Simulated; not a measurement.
Crystal: CaHCl.

```
CELL_PARAMETERS angstrom
3.85100 0.00000 0.00000
0.00000 3.85100 0.00000
0.00000 0.00000 6.86100
ATOMIC_POSITIONS crystal
Ca 0.50000 0.00000 0.85400
Ca 0.00000 0.50000 0.14600
Cl 0.50000 0.00000 0.30500
Cl 0.00000 0.50000 0.69500
H 0.50000 0.50000 0.00000
H 0.00000 0.00000 0.00000
```

Base run:

```yaml
Program: an electronic-structure code
Functional: LDA
Potentials_or_basis: all-electron LAPW, scalar-relativistic
Cutoff: 184 eV
Density_cutoff: 736 eV
Basis_error_allowed: 0.002 eV/atom
k_mesh: 7 × 7 × 4
Occupations: fermi-dirac, width 0.05 eV
Spin: no spin polarisation
```

Its results: band gap on the k mesh 4.07 eV, direct; pressure -0.7 GPa; largest force 1.059 eV/Å.

The run is repeated on the same cell with these changes: functional from LDA to PBEsol. What comes out?

Band gap on the k mesh 4.19 eV, direct; pressure 1.6 GPa; largest force 1.105 eV/Å.

PBEsol binds less tightly than LDA, so the same cell stands under more pressure.

Caveats: forces of over 1 eV/Å show positions far from the minimum, so gaps and moduli don't describe the material at rest.

Not every run made on this cell is shown here.

Wall-clock times with 6 atoms in the input: LDA band structure, 13 s; PBEsol band structure, 14 s. They ran on 4 threads of Intel Xeon at 2.5 GHz (Skylake/Cascade Lake). This isn't a like-for-like benchmark. The hosts were shared, so the times are rough. The program was a development build.
